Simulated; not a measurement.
Input of a run:

Contents of input.yaml:

```yaml
crystal:
  lattice:
    - [4.16854226, 0.0, 0.0]
    - [0.0, 4.16854226, 0.0]
    - [0.0, 0.0, 4.16854226]
  atoms:
    - { symbol: Lu, position: [-0.008107, 0.007551, -0.003831] }
    - { symbol: Al, position: [0.494284, -0.005835, 0.500819] }
    - { symbol: Al, position: [0.501875, 0.504617, -0.009742] }
    - { symbol: Al, position: [-0.004473, 0.514689, 0.504321] }
hamiltonian:
  xc: pbesol
  pseudopotentials: { kind: paw }
kpoints:
  mp_grid: { grid: [7, 7, 7] }
scf:
  occupations: { method: fermi_dirac, width: 0.05 }
output:
  forces: true
  stress: true
  eigenvalues: true
```

Potentials or basis: built-in PAW.

Command:

```bash
$ dft run input.yaml --threads 2 --pin off --max-ram 5632MiB --backend cpu --events-out ev --progress --plain --runs-dir out
```

(1) Predict the pressure.

(2) Estimate the band gap on the k mesh.

Results:

(1) -1.4 GPa.

(2) none (metal or under the smearing width).

Caveat: the PAW data sets come from PBE, with cores solved anew for the run's functional, which leaves a small shift of forces and pressure.
